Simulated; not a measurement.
Wanted: the native input for a run.

* Task: band structure
* Functional: PBEsol
* Potentials or basis: all-electron LAPW, inner shells corrected to Dirac's equation
* Cutoff: 250 eV (chosen from the basis error)
* Basis error allowed: 0.002 eV/atom
* k mesh: 8 × 8 × 4
* Occupations: fermi-dirac, width 0.05 eV
* Spin: collinear spin, ferromagnetic start
* Starting moments: [0.0, 0.0, 3.0] μB

Crystal: CrBr2.

```
CELL_PARAMETERS angstrom
3.74467 -1.83106 0.00000
3.74467 1.83106 0.00000
-0.72685 0.00000 6.46595
ATOMIC_POSITIONS crystal
Br 0.35423 0.35423 0.76677
Br 0.64577 0.64577 0.23323
Cr 0.00000 0.00000 0.00000
```

The cell is a database's computed one.

The input as run:

input.yaml

```yaml
crystal:
  lattice:
    - [3.744669, -1.831055, 0.0]
    - [3.744669, 1.831055, 0.0]
    - [-0.726847, 0.0, 6.465946]
  atoms:
    - { symbol: Br, position: [0.354226, 0.354226, 0.766772] }
    - { symbol: Br, position: [0.645774, 0.645774, 0.233228] }
    - { symbol: Cr, position: [0.0, 0.0, 0.0], spin: 3.0 }
kpoints:
  mp_grid: { grid: [8, 8, 4] }
  band_path:
    path:
      - [0.0, 0.0, 0.0]
      - [0.5, 0.5, -1.0]
      - [0.2559346213, 0.2559346213, -1.3555755693]
      - [0.5, 0.5, -0.5]
      - [0.6972530148, 0.3027469852, -0.5]
    npoints: 10
scf:
  occupations: { method: fermi_dirac, width: 0.05 }
hamiltonian:
  xc: pbesol
  pseudopotentials:
    kind: all_electron
    lapw: { basis_error: 0.002 }
    dirac_shells: { Br: ["3p"], Cr: ["2p"] }
magnetization:
  spin_polarized: true
output:
  forces: true
  stress: true
  eigenvalues: true
```

Potentials or basis: all-electron LAPW, inner shells corrected to Dirac's equation.

The run is started by

```sh
$ dft run input.yaml --threads 4 --pin off --max-ram 12288MiB --backend cpu --events-out ev --progress --plain --runs-dir out
```

It gave:

* Pressure: -2.4 GPa
* Largest force: 0.396 eV/Å
* Band gap on the k mesh: 0.43 eV, indirect (least direct gap 0.64 eV)
* Band gap along the path: 0.73 eV, indirect (least direct gap 0.77 eV)
* Net moment: 4.00 μB per cell
* Absolute moment: 4.21 μB per cell
* Site moments: Br -0.02; Cr +3.69 μB

Caveat: this functional lacks dispersion, which binds the layers, so the pressure and a relaxed spacing across them are unreliable.

It took 48 s on 4 threads of AMD EPYC 7R43 64-Core Processor (Zen 3), on a shared host, peak memory 0.87 GiB.
